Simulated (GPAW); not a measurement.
# SnSe2 (P-3m1) in GPAW: further runs, part 2 of 2

GPAW 26.7.0.

### Step 5. G0W0 quasiparticle levels, RPBE

Input file run.py:

```python
import json
import numpy as np
from ase.dft.bandgap import bandgap
from ase.io import read, write
from gpaw import GPAW, PW
from gpaw.response.g0w0 import G0W0

atoms = read('SnSe2.xyz')

calc = GPAW(mode=PW(500),
            xc='RPBE',
            kpts={'size': (2, 2, 1), 'gamma': True},
            occupations={'name': 'fermi-dirac', 'width': 0.001},
            nbands=24,
            convergence={'density': 1e-06},
            maxiter=150,
            txt='gpaw.txt')
atoms.calc = calc
energy = atoms.get_potential_energy()
calc.write('gs.gpw')
write('result.traj', atoms)
print(f'Energy: {energy:.6f} eV')
print('Fermi level:', round(calc.get_fermi_level(), 4), 'eV')
print(f'Gap: {bandgap(calc)[0]:.4f} eV, direct: {bandgap(calc, direct=True)[0]:.4f} eV')

calc.diagonalize_full_hamiltonian(nbands=179)
calc.write('full.gpw', mode='all')

ibz = calc.get_ibz_k_points()
gap, vbm, cbm = bandgap(calc, output=None)
gap, direct, _ = bandgap(calc, direct=True, output=None)
gamma = int(np.abs(ibz).sum(1).argmin())
kpts = sorted({gamma, vbm[1], cbm[1], direct[1]})
gw = G0W0(calc='full.gpw',
          filename='gw',
          ecut=100,
          ecut_extrapolation=True,
          relbands=(-2, 2),
          kpts=kpts,
          integrate_gamma='WS',
          ppa=True)
gw.calculate()
results = {mode: {key: np.asarray(r[key]).tolist() for key in ['f', 'eps', 'vxc', 'exx', 'sigma', 'Z', 'qp', 'sigma_eskn']}
           for mode, r in gw.all_results.items()}
json.dump({'kpts': ibz[kpts].tolist(), 'results': results}, open('gw.json', 'w'))
for mode, r in results.items():
    f, qp = np.array(r['f']), np.array(r['qp'])
    print(mode, 'quasiparticle energies (eV):')
    print(qp.round(3))
    print(mode, 'gap:', round(qp[f < 0.5].min() - qp[f > 0.5].max(), 4), 'eV')
```

Input file SnSe2.xyz:

```xyz
3
Lattice="3.8110000000 0.0000000000 0.0000000000 -1.9055000000 3.3004228138 0.0000000000 0.0000000000 0.0000000000 6.1360000000" Properties=species:S:1:pos:R:3 pbc="T T T"
Sn     0.0000000000      0.0000000000      0.0000000000
Se     1.9055000002      1.1001409378      4.6081360000
Se    -0.0000000002      2.2002818760      1.5278640000
```

Potentials or basis: the program's PAW data sets (release 1.2.1) made for this functional, pw.

Launch:

```console
$ OMP_NUM_THREADS=1 python run.py
```

gpaw.txt:

```text
__  _  _
 | _ |_)|_||  |
 |__||  | ||/\| - 26.7.0

Input parameters:
  mode=PW(ecut=500.0),
  convergence={'density': 1e-06},
  kpts=MonkhorstPack(size=(2, 2, 1), gamma=True),
  maxiter=150,
  nbands=24,
  occupations=Occupations(name='fermi-dirac', width=0.001),
  xc=XC(name='RPBE')

Diagonalizing LCAO Hamiltonian
Converting LCAO to pw mode

             Se

         Se

       Sn

Atoms  # Å, Bohr magnetons
|   | symbol |         x |        y |        z |    initial magnetic moments |
|---|--------|-----------|----------|----------|-----------------------------|
| 0 |     Sn |  0.000000 | 0.000000 | 0.000000 | ( 0.0000,  0.0000,  0.0000) |
| 1 |     Se |  1.905500 | 1.100141 | 4.608136 | ( 0.0000,  0.0000,  0.0000) |
| 2 |     Se | -0.000000 | 2.200282 | 1.527864 | ( 0.0000,  0.0000,  0.0000) |

Unit cell  # Å
| periodic |         x |        y |        z |  lengths |     angles |
|----------|-----------|----------|----------|----------|------------|
|      yes |  3.811000 | 0.000000 | 0.000000 | 3.811000 |  90.000000 |
|      yes | -1.905500 | 3.300423 | 0.000000 | 3.811000 |  90.000000 |
|      yes |  0.000000 | 0.000000 | 6.136000 | 6.136000 | 120.000000 |

Number of symmetries: 12
Symmetry operations  # r_c * U_cc + t_c -> r_c
|    | kind |            matrix            |
|----|------|------------------------------|
|  0 |  σ   |  1, 1, 0,  0,-1, 0,  0, 0, 1 |
|  1 |  S6  |  1, 1, 0, -1, 0, 0,  0, 0,-1 |
|  2 |  E   |  1, 0, 0,  0, 1, 0,  0, 0, 1 |
|  3 |  C2  |  1, 0, 0, -1,-1, 0,  0, 0,-1 |
|  4 |  C2  |  0, 1, 0,  1, 0, 0,  0, 0,-1 |
|  5 |  C3  |  0, 1, 0, -1,-1, 0,  0, 0, 1 |
|  6 |  S6  |  0,-1, 0,  1, 1, 0,  0, 0,-1 |
|  7 |  σ   |  0,-1, 0, -1, 0, 0,  0, 0, 1 |
|  8 |  σ   | -1, 0, 0,  1, 1, 0,  0, 0, 1 |
|  9 |  i   | -1, 0, 0,  0,-1, 0,  0, 0,-1 |
| 10 |  C3  | -1,-1, 0,  1, 0, 0,  0, 0, 1 |
| 11 |  C2  | -1,-1, 0,  0, 1, 0,  0, 0,-1 |

BZ-sampling:
  Number of BZ points: 4
  Number of IBZ points: 2

  Monkhorst-Pack size: [2, 2, 1]
  Monkhorst-Pack shift: [0.25, 0.25, 0.0]

K-points  # in reciprocal-cell coordinates
|   |                                coordinates |     weight |
|---|--------------------------------------------|------------|
| 0 | (  0.00000000,   0.00000000,   0.00000000) | 0.25000000 |
| 1 | (  0.50000000,   0.50000000,   0.00000000) | 0.75000000 |

Plane wave coefficients: 1958
Cutoff: 500.0 eV

Spin-components: 1 (collinear spins)
Bands:           24
Projectors:      16
Spin-degeneracy: 2
Datatype:        complex128

Parallelization:
  kpt:    1
  domain: 1
  band:   1

Density:
  Valence electrons: 26.0
  Components: 1
  Grid points: [20 20 32]
  Charge: 0.0  # |e|

Potential:
  Grid points: [20 20 32]

species:
  Sn:
    name:    Tin
    Z:       50.0
    valence: 14
    core:    36
    charge:  0.0  # [|e|]
    compensation charges:
      type: gauss
      rc: 0.38  # [Å]
      lmax: 2
    cutoffs:
      filter: 2.23  # [Å]
      core: 2.35  # [Å]
    projectors
    | kind |    occ | energy [eV] | rcut [Å] |
    |------|--------|-------------|----------|
    |   5s |  2.000 |     -10.465 |    1.201 |
    |   5p |  2.000 |      -3.644 |    1.270 |
    |   4d | 10.000 |     -25.852 |    1.185 |
    |    s |        |      16.747 |    1.201 |
    |    p |        |      23.567 |    1.270 |
    |    d |        |       1.359 |    1.185 |

    Using partial waves for Sn as LCAO basis

  Se:
    name:    Selenium
    Z:       34.0
    valence: 6
    core:    28
    charge:  0.0  # [|e|]
    compensation charges:
      type: gauss
      rc: 0.27  # [Å]
      lmax: 2
    cutoffs:
      filter: 1.77  # [Å]
      core: 2.67  # [Å]
    projectors
    | kind |    occ | energy [eV] | rcut [Å] |
    |------|--------|-------------|----------|
    |   4s |  2.000 |     -17.221 |    0.847 |
    |   4p |  4.000 |      -6.481 |    1.005 |
    |    s |        |       9.991 |    0.847 |
    |    p |        |      20.730 |    1.005 |
    |    d |        |       0.000 |    0.847 |

    Using partial waves for Se as LCAO basis

Reference energy: -300239.398162  # eV

eigensolver:
  PPCG
  Converge bands: occupied
  niter=2

density mixing:
  MSR1-Mixer
  Pratt-step length: 0.05
  Maximum mixing coefficient: 0.75
  Old densities: 10
  SVD Regularization: 0.005
  Good broyden scale: 1.0
  Trust region scale: 1.0
  Backstep threshold: 4.0
  History deletion threshold: 6.0
  Fourier metric: weight=20.0, sigma=0.015

occupation numbers:
  Fermi-Dirac:
    width: 0.0010  # eV

poisson solver:
  ecut: 4000.0  # eV

xc functional:
  name: RPBE with 2 nearest neighbor stencil

convergence criteria:
- Maximum integral of absolute [dens]ity change: 1e-06 electrons / valence electron
- Maximum [total energy] change in last 3 cyles: 0.0005 eV / valence electron
- Maximum integral of absolute [eigenst]ate change: 4e-08 eV^2 / valence electron
maximum number of iterations: 150

SCF iterations
|iter     | |      energy | eigst |  dens |
|---------|-|-------------|-------|-------|
|iter:   1| |   -9.608138 | +0.09 |       |
|iter:   2| |   -9.519866 | -2.22 | -1.11 |
|iter:   3| |   -9.280599 | -1.81 | -1.15 |
|iter:   4| |   -9.288376 | -2.66 | -1.66 |
|iter:   5| |   -9.291300c| -3.93 | -2.26 |
|iter:   6| |   -9.291540c| -4.46 | -2.60 |
|iter:   7| |   -9.291626c| -5.55 | -3.22 |
|iter:   8| |   -9.291634c| -6.58 | -3.85 |
|iter:   9| |   -9.291635c| -7.62c| -4.49 |
|iter:  10| |   -9.291635c| -7.87c| -5.20 |
|iter:  11| |   -9.291635c| -8.49c| -5.75 |
|iter:  12| |   -9.291635c| -9.34c| -6.28c|

Converged in 12 steps
Energy contributions relative to reference atoms: (reference = -300239.398162)

Energy contributions:
  Kinetic:          38.751221
  Coulomb:         -32.542390
  Zero:             -0.148359
  External:          0.000000
  Xc:              -15.352107
  Entropy:          -0.000000
  Spinorbit:         0.000000
  ----------------------------
  Free energy:      -9.291635
  Extrapolated:     -9.291635

dipole moment: (-6.327260, -10.959135, -20.374739)  # |e|*Ang

Fermi level: 5.733
Eigenvalues  # (at kpt = [0.000, 0.000, 0.000])
| band index |      eig [eV] | occ [0-2] |
|------------|---------------|-----------|
|          0 |       -16.193 |     2.000 |
|        ... |               |           |
|          5 |        -8.640 |     2.000 |
|          6 |        -6.791 |     2.000 |
|          7 |        -0.693 |     2.000 |
|          8 |         4.638 |     2.000 |
|          9 |         4.638 |     2.000 |
|         10 |         4.967 |     2.000 |
[... 8 lines left out ...]
|         19 |        14.239 |     0.000 |
|         20 |        15.263 |     0.000 |
|        ... |               |           |
|         23 |        16.119 |     0.000 |

Gap: 1.171 eV
Transition (v -> c):
  (s=0, k=0, n=12, [0.00, 0.00, 0.00]) -> (s=0, k=0, n=13, [0.00, 0.00, 0.00])
No difference between direct/indirect transitions
# Writing to gs.gpw (mode='')

Matrix size: 1958x1958
# Writing to full.gpw (mode='all')
```

The run converged, but some of its settings lie outside the range that counts as converged, so its numbers aren't taken as properties of the crystal.

Results:

```yaml
Free_energy: -9.2916 eV
Band_gap_on_the_k_mesh_mean-field_level: 1.17 eV, direct
Quasiparticle_gap: 1.57 eV
Least_direct_quasiparticle_gap: 1.57 eV
```

Caveat: the k mesh is coarse (spacing up to 1.02 Å⁻¹), so the values aren't converged; the quasiparticle gap is taken among the few k points that were corrected; the k mesh is too small for a converged quasiparticle gap; the long-wavelength limit can be off by a per cent or two; spin-orbit coupling is left out, which moves the levels of the heavy elements; an odd mesh through Γ misses points on the zone boundary, where band edges often lie; this functional lacks dispersion, which binds the layers, so the pressure and a relaxed spacing across them are unreliable.

### Step 6. Band structure, LDA

Input file run.py:

```python
from ase.dft.bandgap import bandgap
from ase.io import read, write
from ase.units import GPa
from gpaw import GPAW, PW

atoms = read('SnSe2.xyz')

calc = GPAW(mode=PW(800),
            xc='LDA',
            kpts={'size': (6, 6, 3), 'gamma': True},
            occupations={'name': 'fermi-dirac', 'width': 0.05},
            setups='hgh',
            nbands=-11,
            convergence={'density': 1e-05, 'energy': 1e-05},
            maxiter=150,
            txt='gpaw.txt')
atoms.calc = calc
energy = atoms.get_potential_energy()
forces = atoms.get_forces()
stress = atoms.get_stress()
calc.write('gs.gpw')
write('result.traj', atoms)
print(f'Energy: {energy:.6f} eV')
print('Forces (eV/A):')
print(forces.round(4))
print('Stress (GPa):', (stress / GPa).round(3))
print('Fermi level:', round(calc.get_fermi_level(), 4), 'eV')
print(f'Gap: {bandgap(calc)[0]:.4f} eV, direct: {bandgap(calc, direct=True)[0]:.4f} eV')

path = atoms.cell.bandpath('GMKGALHA,LM,KH', npoints=100, eps=1e-4)
bs_calc = calc.fixed_density(kpts=path, symmetry='off', nbands=-24,
                             convergence={'bands': 'CBM+6.0', 'eigenstates': 1e-6}, txt='bands.txt')
bs = bs_calc.band_structure()
bs.write('bs.json')
print(f'Gap on the path: {bandgap(bs_calc)[0]:.4f} eV')
```

SnSe2.xyz is that of step 5.

Potentials or basis: HGH pseudopotentials, pw.

Launch:

```console
$ OMP_NUM_THREADS=1 python run.py
```

Results (log left out):

```yaml
Free_energy: -615.3482 eV
Pressure: 0.0 GPa
Largest_force: 0.335 eV/Å
Band_gap_on_the_k_mesh: 0.60 eV, indirect (least direct gap 0.85 eV)
Band_gap_along_the_path: 0.56 eV, indirect (least direct gap 0.85 eV)
```

Forces in eV/Å, atoms in the order of the input:
```
Sn   0.000  0.000  0.000
Se   0.000  0.000 -0.335
Se   0.000  0.000  0.335
```

Stress tensor (GPa, compression positive):
```
-0.56  0.00  0.00
 0.00 -0.56  0.00
 0.00  0.00  1.02
```

Levels at the corners of the path, in eV from the valence-band top:
```
point  band 5  band 6  band 7  band 8  band 9  band 10  band 11  band 12
    Γ   -0.75   -0.50   -0.50   -0.05    0.80     2.80     4.48     4.48
    M   -3.01   -2.77   -1.34   -0.41    0.97     3.62     5.25     5.32
    K   -3.84   -3.47   -1.64   -1.64    1.22     6.52     6.52     7.05
    Γ   -0.75   -0.50   -0.50   -0.05    0.80     2.80     4.48     4.48
    A   -0.84   -0.84   -0.35   -0.35    2.24     2.72     4.20     4.20
    L   -2.60   -2.09   -0.97   -0.81    0.67     4.13     4.65     5.70
    H   -4.35   -3.85   -0.45   -0.45    2.39     4.54     4.54     6.01
    A   -0.84   -0.84   -0.35   -0.35    2.24     2.72     4.20     4.20
    L   -2.60   -2.09   -0.97   -0.81    0.67     4.13     4.65     5.70
    M   -3.01   -2.77   -1.34   -0.41    0.97     3.62     5.25     5.32
    K   -3.84   -3.47   -1.64   -1.64    1.22     6.52     6.52     7.05
    H   -4.35   -3.85   -0.45   -0.45    2.39     4.54     4.54     6.01
```

Caveat: spin-orbit coupling is left out, which moves the levels of the heavy elements; HGH potentials are hard and often keep d shells in the core, so these values are rough.
